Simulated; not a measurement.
## LaTl3: one input, then a changed one

The geometry is COD entry 1538104, unchecked; take it as a test cell.

First run: DFT, LDA, PAW with the program's default frozen-core files, scalar-relativistic.

Command: `dft run input.yaml --threads 1 --pin off --max-ram 4096MiB --backend cpu --events-out ev --progress --plain --runs-dir out` The run took 13 s on 1 thread of Intel(R) Xeon(R) Processor @ 2.70GHz, on a shared host, peak memory 0.52 GiB.

```yaml
crystal:
  lattice:
    - [4.799, 0.0, 0.0]
    - [0.0, 4.799, 0.0]
    - [0.0, 0.0, 4.799]
  atoms:
    - { symbol: La, position: [0.0, 0.0, 0.0] }
    - { symbol: Tl, position: [0.0, 0.5, 0.5] }
    - { symbol: Tl, position: [0.5, 0.0, 0.5] }
    - { symbol: Tl, position: [0.5, 0.5, 0.0] }
kpoints:
  mp_grid: { grid: [8, 8, 8] }
  band_path:
    path:
      - [0.0, 0.0, 0.0]
      - [0.0, 0.5, 0.0]
      - [0.5, 0.5, 0.0]
      - [0.0, 0.0, 0.0]
      - [0.5, 0.5, 0.5]
      - [0.0, 0.5, 0.0]
      - [0.5, 0.5, 0.5]
      - [0.5, 0.5, 0.0]
    npoints: 5
scf:
  occupations: { method: fermi_dirac, width: 0.05 }
hamiltonian:
  xc: lda
  pseudopotentials: { kind: paw }
output:
  forces: true
  stress: true
  eigenvalues: true
  efg: { contact_densities: true }
  write_density: true
  write_potential: true
  elf: true
  volumetric_format: npy
```

Result: converged; pressure -2.09 GPa; no gap on the k mesh; 6 SCF iterations.

Spin–orbit coupling is left out, though it moves levels of the heavy atoms by tenths of an eV or more.

The input is then changed:

```diff
@@ -26,5 +26,5 @@
 hamiltonian:
   xc: lda
-  pseudopotentials: { kind: paw }
+  pseudopotentials: { kind: paw_fr }
 output:
   forces: true
@@ -32,7 +32,6 @@
   eigenvalues: true
   efg: { contact_densities: true }
-  write_density: true
-  write_potential: true
-  elf: true
-  volumetric_format: npy
+magnetization:
+  noncollinear: true
+  spin_orbit: true
```

Problem. What does the second run give?

Solution. It converged; pressure -2.67 GPa; no gap on the k mesh; 9 SCF iterations.
